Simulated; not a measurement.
Compressing TiPd: a fit and a missing row

TiPd, Pm-3m, a = 3.176 Å. The structure is a COD entry; whether it is the stable form wasn't checked. The program: PBE, PAW, 420 eV, Γ-centred 14×14×14 mesh on 2 atoms, Gaussian smearing 0.10 eV; no spin polarisation. Symmetry fixes shape and atoms, so the cell is only scaled; pressure is positive in compression.

| V (Å³/atom) | P (GPa) |
| --- | --- |
| 14.093 | 25.84 |
| 14.573 | ? |
| 15.054 | 10.79 |
| 15.534 | 4.95 |
| 16.015 | 0.00 |
| 16.495 | -4.19 |
| 16.975 | -7.74 |
| 17.616 | -11.62 |

Q: Take V0 = 16.015 Å³/atom, fit the third-order Birch–Murnaghan form to the other rows, and predict the missing pressure.

A: With the Eulerian strain f = ½[(V0/V)^(2/3) − 1] and y = P/[3f(1 + 2f)^(5/2)], the form is the line y = B0 + 1.5 B0 (B0′ − 4) f. Rows (f, y): 0.04448, 156.5; 0.02106, 154.0; 0.01027, 152.7; -0.00975, 150.5; -0.01903, 149.4; -0.03077, 147.5. Means f = 0.002710, y = 151.77; Σ(Δf)² = 0.003887, ΣΔfΔy = 0.4558; the slope is their ratio. y = 151.4 + 117.3 f GPa, so B0 = 151.4 GPa and B0′ = 4 + 2 × (117.3)/(3 × 151.4) = 4.52. At V = 14.573, f = 0.03246, y = 155.21 and P = 17.69 GPa. The run gave 17.69 GPa, the same to the digits shown.

Wall times with 2 atoms in the input, where recorded: PBE single point (7 runs), 3.5 to 4 s each; PBE cell relaxation, 18 s. They ran on one thread of Arm Neoverse V1. This isn't a like-for-like benchmark. The hosts were shared, and the program was a development build.
